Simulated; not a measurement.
Field gradients at the nuclei in Lu6WO12

The cell is a Materials Project structure (computed, not necessarily an observed phase), atoms as given.

```cif
data_Lu6WO12
_symmetry_space_group_name_H-M 'R-3:H'
_symmetry_Int_Tables_number 148
_cell_length_a 9.5280
_cell_length_b 9.5280
_cell_length_c 9.0521
_cell_angle_alpha 90.000
_cell_angle_beta 90.000
_cell_angle_gamma 120.000
loop_
_atom_site_label
_atom_site_type_symbol
_atom_site_symmetry_multiplicity
_atom_site_Wyckoff_symbol
_atom_site_fract_x
_atom_site_fract_y
_atom_site_fract_z
Lu Lu 18 f 0.0382 0.7857 0.6418
W W 3 a 0.0000 0.0000 0.0000
O8 O 18 f 0.6336 0.4853 0.4490
O10 O 18 f 0.8089 0.7795 0.6021
```

One atom of each set is listed; the run and its k-mesh use a cell of 19 atoms with edges of 6.27, 6.27, 6.27 Å.

Level of theory: DFT, r2SCAN, plane waves and PAW, scalar-relativistic, 500 eV cutoff, Γ-centred 4×4×4 k-points, Fermi–Dirac smearing 0.02 eV.

V_zz is the principal component of the electric field gradient with the largest magnitude, η = (V_xx − V_yy)/V_zz and C_Q = eQV_zz/h.

Lu-175: I = 7/2, Q = 3490 mb; 17O: I = 5/2, Q = -25.58 mb. Quadrupole moments are those of Pyykkö's year-2017 table.

| site | atoms | first shell | V_xx, V_yy, V_zz (10²¹ V/m²) | η | C_Q (MHz) |
| --- | --- | --- | --- | --- | --- |
| Lu | 6 | 6 O at 2.12–2.32 Å | 9.51, 21.1, -30.6 | 0.38 | -2582 |
| W | 1 | 6 O at 1.94 Å | -7.65, -7.65, 15.29 | 0.00 | – |
| O8 | 6 | 1 W at 1.94 Å, 2 Lu at 2.28–2.32 Å; also 1 Lu at 2.68 Å | 0.040, 1.00, -1.04 | 0.92 | 0.641 |
| O10 | 6 | 4 Lu at 2.12–2.22 Å | -0.15, -2.20, 2.35 | 0.87 | -1.45 |

An axis of threefold or higher order runs through W, so V_zz lies along it and η is zero.

W has no stable isotope with a ground-state quadrupole moment in the table, so no C_Q is given.

The largest force is 0.4 eV/Å, so the atoms aren't at the calculated equilibrium and relaxing them would move these values. Without spin–orbit coupling the gradients at and beside Lu and W can be off by some per cent, at some sites by more.

Hardware: 1 thread of Intel Xeon Platinum 8259CL CPU @ 2.50GHz (Skylake/Cascade Lake) (x86_64; 32 cores open to the job, memory cap 2.5 GiB, no GPU), a shared host with a load of 0.5 a core. Wall time 88 s, CPU time 88 s, peak memory 1.3 GiB.
